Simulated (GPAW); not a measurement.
HfN:

```
Hf N
1.0
     0.00000    2.25600    2.25600
     2.25600    0.00000    2.25600
     2.25600    2.25600    0.00000
Hf N
1 1
Direct
  0.00000 0.00000 0.00000
  0.50000 0.50000 0.50000
```

```yaml
Program: GPAW 26.7.0
Task: relaxation of cell and atoms
Functional: RPBE
Potentials_or_basis: the program's PAW data sets (release 1.2.1) made for this functional
Cutoff: 800 eV
Basis: pw
k_mesh: 10 × 10 × 10
Occupations: fermi-dirac, width 0.05 eV
Spin: no spin polarisation
```

At the start: pressure 12.0 GPa; volume 11.48 Å³/atom.

Q: Where does the relaxation end?

A: Over 4 steps the energy falls by 19.7 meV/atom and the volume is 11.98 Å³/atom (+4.3 %); space group Fm-3m (No. 225, to 0.05 Å).

The path:
| step | energy change (eV) | largest force (eV/Å) | pressure (GPa) | volume (Å³) |
| --- | --- | --- | --- | --- |
| 1 | 0.0000 | 0.0000 | 12.00 | 22.96 |
| 2 | -0.0259 | 0.0000 | 6.52 | 23.39 |
| 3 | -0.0393 | 0.0000 | 0.31 | 23.93 |
| 4 | -0.0393 | 0.0000 | 0.01 | 23.96 |

Final structure:
```
Hf N
1.0
     0.00000    2.28811    2.28811
     2.28811    0.00000    2.28811
     2.28811    2.28811    0.00000
Hf N
1 1
Direct
  0.00000 0.00000 0.00000
  0.50000 0.50000 0.50000
```

Caveat: the real-space grid changes only in steps as the cell moves.

Timing: the RPBE cell relaxation behind this (2 atoms in its input) took 85 s (wall time) on one thread of Arm Neoverse V1. The host was shared with other jobs, which can slow a run.
